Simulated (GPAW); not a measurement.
Set up this calculation in GPAW 26.7.0, as an ASE script.

```yaml
Task: relaxation of cell and atoms
Functional: PBE
Potentials_or_basis: GPAW PAW data sets (gpaw-data 1.2.1)
Cutoff: 600 eV
Basis: pw
k_mesh: 7 × 7 × 7
Occupations: fermi-dirac, width 0.05 eV
Spin: no spin polarisation
Maxiter: 150
Optimizer: FIRE
Fmax: 0.02 eV/Å
Max_steps: 40
Convergence: density=1e-06 energy=1e-06 eigenstates=1e-10
```

Crystal: Sn.

```
Sn
1.0
    -2.94014    2.94014    1.59930
     2.94014   -2.94014    1.59930
     2.94014    2.94014   -1.59930
Sn
2
Direct
  0.00000 0.00000 0.00000
  0.75000 0.25000 0.50000
```

One way to write it, as run:

run.py

```python
from ase import Atoms
from ase.filters import FrechetCellFilter
from ase.io import write
from ase.optimize import FIRE
from gpaw import GPAW, PW

atoms = Atoms(['Sn', 'Sn'],
              cell=[[-2.9401404553, 2.9401404553, 1.5993019889],
                    [2.9401404553, -2.9401404553, 1.5993019889],
                    [2.9401404553, 2.9401404553, -1.5993019889]],
              scaled_positions=[[0.0, 0.0, 0.0],
                                [0.75, 0.25, 0.5]],
              pbc=True)

calc = GPAW(mode=PW(600),
            xc='PBE',
            kpts={'size': (7, 7, 7), 'gamma': True},
            occupations={'name': 'fermi-dirac', 'width': 0.05},
            nbands=24,
            convergence={'density': 1e-06, 'energy': 1e-06, 'eigenstates': 1e-10},
            maxiter=150,
            txt='gpaw.txt')
atoms.calc = calc
opt = FIRE(FrechetCellFilter(atoms), trajectory='relax.traj', logfile='-')
done = opt.run(fmax=0.02, steps=40)
calc.write('gs.gpw')
write('result.traj', atoms)
print('Converged:', done)
print('Cell:', atoms.cell.cellpar().round(4))
print('Volume:', round(atoms.get_volume(), 4))
print(atoms.get_scaled_positions().round(5))
```

Potentials or basis: GPAW PAW data sets (gpaw-data 1.2.1), pw.

Command:

```bash
$ OMP_NUM_THREADS=1 python run.py
```

It gave:

```json
{"Relaxed volume": "28.19 Å³/atom", "Relaxed cell": "a = 4.474 Å, b = 4.474 Å, c = 4.474 Å, α = 97.54°, β = 97.54°, γ = 137.53°", "Space group after relaxing (to 0.05 Å)": "I4_1/amd (No. 141)", "Energy gained by relaxing": "2.0 meV/atom", "Ionic steps": "14", "Pressure after relaxing": "0.0 GPa", "Band gap on the k mesh": "none (metal or under the smearing width)"}
```

Caveat: the real-space grid changes only in steps as the cell moves.

It took 8.5 min on 1 thread of Arm Neoverse V1 (shared host), peak memory 0.24 GiB.
